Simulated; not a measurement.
Input and command of a calculation (plane waves; scalar-relativistic PAW potentials unless the input names others):

```yaml
crystal:
  lattice:
    - [-2.9631049029, 5.1331757292, -0.0002413075]
    - [-5.9262098058, 0.0, -0.000482615]
    - [2.0120417975, 0.0, 13.0058255708]
  atoms:
    - { symbol: Zn, position: [0.6651303644, 0.6625375106, 0.7355832018] }
    - { symbol: Zn, position: [0.6651303644, 0.1658023821, 0.2451944006] }
    - { symbol: Zn, position: [0.3348696356, 0.327667875, 0.7355832018] }
    - { symbol: Zn, position: [0.3348696356, 0.8309327465, 0.2451944006] }
    - { symbol: P, position: [0.0, 0.4700475338, 0.1604923874] }
    - { symbol: P, position: [0.0, 0.9667826623, 0.6508811886] }
    - { symbol: P, position: [0.0, 0.0234227233, 0.820285215] }
    - { symbol: P, position: [0.0, 0.5266875947, 0.3298964138] }
    - { symbol: S, position: [0.3331838564, 0.4563238757, 0.1213426333] }
    - { symbol: S, position: [0.3331838564, 0.9530590042, 0.6117314345] }
    - { symbol: S, position: [0.3331838564, 0.703962525, 0.8594349691] }
    - { symbol: S, position: [0.3331838564, 0.2072273964, 0.3690461679] }
    - { symbol: S, position: [0.0, 0.3702143147, 0.8586587814] }
    - { symbol: S, position: [0.0, 0.8734791862, 0.3682699802] }
    - { symbol: S, position: [0.0, 0.1232559423, 0.122118821] }
    - { symbol: S, position: [0.0, 0.6199910709, 0.6125076222] }
    - { symbol: S, position: [0.6668161436, 0.0371463814, 0.8594349691] }
    - { symbol: S, position: [0.6668161436, 0.5404112528, 0.3690461679] }
    - { symbol: S, position: [0.6668161436, 0.7895077321, 0.1213426333] }
    - { symbol: S, position: [0.6668161436, 0.2862428606, 0.6117314345] }
basis:
  ecutwfc: 420
kpoints:
  mp_grid: { grid: [5, 4, 3] }
hamiltonian:
  xc: pbe
  dispersion: d3bj
scf:
  occupations: { method: gaussian, width: 0.05 }
  max_iter: 75
output:
  forces: true
  eigenvalues: true
  stress: true
```

```bash
dft run input.yaml --threads 2 --pin off --max-ram 5120MiB --backend cpu --events-out ev --progress --plain --runs-dir out
```

Abridged log:
```
Warning: crystal.symmetry: narrowed to the stabiliser of the k-point mesh — unitary ops 4 → 2; excluded 2 operations that carry a point of the 5×4×3 mesh (shift [0, 0, 0]) off the mesh (the run samples exactly the mesh kpoints.mp_grid names, as under crystal.symmetry.detect: false, and its converged state has the mesh's symmetry, not the crystal's; ε∞, the Born charges and the force constants of a linear response (`dielectric:` by the response, `phonons.method: dfpt`) are averaged over those of the crystal's operations that the state keeps within a tolerance, where `mesh_tensors`, `unaveraged_ ...
Pseudopotentials: kind: paw
Pseudopotential: Zn, paw, valence charge 12, recommended cutoff 420 eV (normal)
Pseudopotential: P, paw, valence charge 5, recommended cutoff 420 eV (normal)
Pseudopotential: S, paw, valence charge 6, recommended cutoff 420 eV (normal)
Functional definition: PBE
Crystal: 20 atoms, lattice volume = 395.636 Å³
Basis set: ecut = 420 eV, 7713 PW (Γ), exchange–correlation on 80×80×180 points (8 copies of the dense FFT grid, shifted against one another)
Bands: 90, of which v1, the nominal top of the filled ones, is band 70 counted from 1 (69 counted from 0)
Symmetry: 2 space group operations
k-points: 31 of 60
Initial density: superposition of atomic densities (neutral atoms: chi_scale 0, normalization atom), corrected by the library's trained network
Initial wavefunctions: pseudopotential atomic-orbital guess
Functional: x = pbe(κ = 0.804, μ = 0.21951497), c = pbe(β = 0.06672455)
SCF iter   1: F=—  HF=-27137.879934 eV  |F-HF|=—  |Δ(HF+E_count)|=         —  Δρ=1.56e-3  dr2=1.82e-2  ethr=1.77e-3  ⟨swp⟩=9.5  Hψ=14991  notcnv=0  defer=37
SCF iter   2: F=—  HF=-27137.874416 eV  |F-HF|=—  |Δ(HF+E_count)|=   5.52e-3  Δρ=8.81e-4  dr2=2.47e-3  ethr=1.30e-5  ⟨swp⟩=3.4  Hψ=6378  notcnv=0  defer=108
SCF iter   3: F=—  HF=-27137.875058 eV  |F-HF|=—  |Δ(HF+E_count)|=   6.42e-4  Δρ=4.54e-4  dr2=6.62e-4  ethr=1.76e-6  ⟨swp⟩=2.5  Hψ=4426  notcnv=0  defer=9
automatic band count: iteration 3 solves 81 bands in place of 90: the levels show a gap, and the empty bands left out lie too high to hold charge; the band table lists the bands solved (type scf.n_extra_bands for more)
SCF iter   4: F=—  HF=-27137.875503 eV  |F-HF|=—  |Δ(HF+E_count)|=   4.44e-4  Δρ=1.12e-4  dr2=6.50e-5  ethr=4.73e-7  ⟨swp⟩=2.0  Hψ=4533  notcnv=0  defer=9
SCF iter   5: F=—  HF=-27137.875799 eV  |F-HF|=—  |Δ(HF+E_count)|=   2.96e-4  Δρ=6.78e-5  dr2=1.51e-5  ethr=4.65e-8  ⟨swp⟩=2.0  Hψ=4104  notcnv=0  defer=9
SCF iter   6: F=—  HF=-27137.875793 eV  |F-HF|=—  |Δ(HF+E_count)|=   5.21e-6  Δρ=1.89e-5  dr2=1.33e-6  ethr=1.08e-8  ⟨swp⟩=2.7  Hψ=4650  notcnv=0  defer=9
SCF iter   7: F=—  HF=-27137.875794 eV  |F-HF|=—  |Δ(HF+E_count)|=   5.52e-7  Δρ=4.94e-6  dr2=1.36e-7  ethr=9.52e-10  ⟨swp⟩=3.0  Hψ=5847  notcnv=0  defer=9
SCF iter   8: F=-27137.875794 eV  HF=-27137.875794 eV  |F-HF|=6.09e-9  |Δ(HF+E_count)|=   6.25e-8  Δρ=1.36e-6  dr2=2.16e-8  ethr=7.14e-11  ⟨swp⟩=10.8  Hψ=11136  notcnv=0
SCF 1 converged in 8 iterations: F = -27137.875794 eV  dr2 = 2.16e-8
SCF converged after 8 iterations
Free energy (F): -27137.875794 eV
Harris-Foulkes:  -27137.875794 eV  (|F-HF|=6.09e-9)
Internal energy: -27137.875794 eV  (E = F + TS)
E sigma→0 (E₀):  -27137.875794 eV
Fermi energy:    6.781616 eV
  E_disp       = -6.349045  (pairwise vdW)
--- Forces (eV/Å), atoms counted from 1 ---
  atom   1  Zn     0.00225213     0.00001008     0.00046974
  atom   2  Zn    -0.00211645     0.00000965    -0.00050135
  atom   3  Zn     0.00211645    -0.00000965     0.00050135
  atom   4  Zn    -0.00225213    -0.00001008    -0.00046974
  atom   5  P      0.01338612     0.00003421    -0.00666839
  atom   6  P      0.00315124     0.00003164     0.00547666
  atom   7  P     -0.01338612    -0.00003421     0.00666839
  atom   8  P     -0.00315124    -0.00003164    -0.00547666
  atom   9  S      0.00194671    -0.00055755    -0.06159489
  atom  10  S      0.00229458     0.00235727    -0.00240726
  atom  11  S     -0.00125235    -0.00046571     0.06169499
  atom  12  S     -0.00158574     0.00245773     0.00246015
  atom  13  S      0.00486781    -0.00048260     0.07845637
  atom  14  S     -0.00089805    -0.00048752     0.00111507
  atom  15  S     -0.00486781     0.00048260    -0.07845637
  atom  16  S      0.00089805     0.00048752    -0.00111507
  atom  17  S     -0.00194671     0.00055755     0.06159489
  atom  18  S     -0.00229458    -0.00235727     0.00240726
  atom  19  S      0.00125235     0.00046571    -0.06169499
  atom  20  S      0.00158574    -0.00245773    -0.00246015
--- Stress (GPa, compression-positive) ---
        0.002868      -0.001355      -0.017526
       -0.001355      -0.010828      -0.001104
       -0.017526      -0.001104      -0.318984
  P = ⅓ Tr σ = -0.1090 GPa (-1.090 kbar)
```

One setting here is unusual or wrong in general: a mesh that breaks the symmetry (kpoints.mp_grid.grid: [5, 5, 2] → [5, 4, 3]). For this cell it did little harm to the result: the run converged in 8 SCF iterations (reference: 8) with an energy at zero smearing 0.02 meV/atom above the reference's, pressure -0.11 GPa, largest force 0.079 eV/Å, gap on the mesh 2.10 eV. The program drops the symmetry operations that the mesh breaks, which leaves more k-points to solve, 31 here. A reference run from the same start on usual settings converged with pressure -0.11 GPa, largest force 0.079 eV/Å, gap on the mesh 2.13 eV.

The run took 22 s on 2 threads of INTEL(R) XEON(R) PLATINUM 8581C CPU @ 2.10GHz (Emerald Rapids), on a shared host, peak memory 1.3 GiB.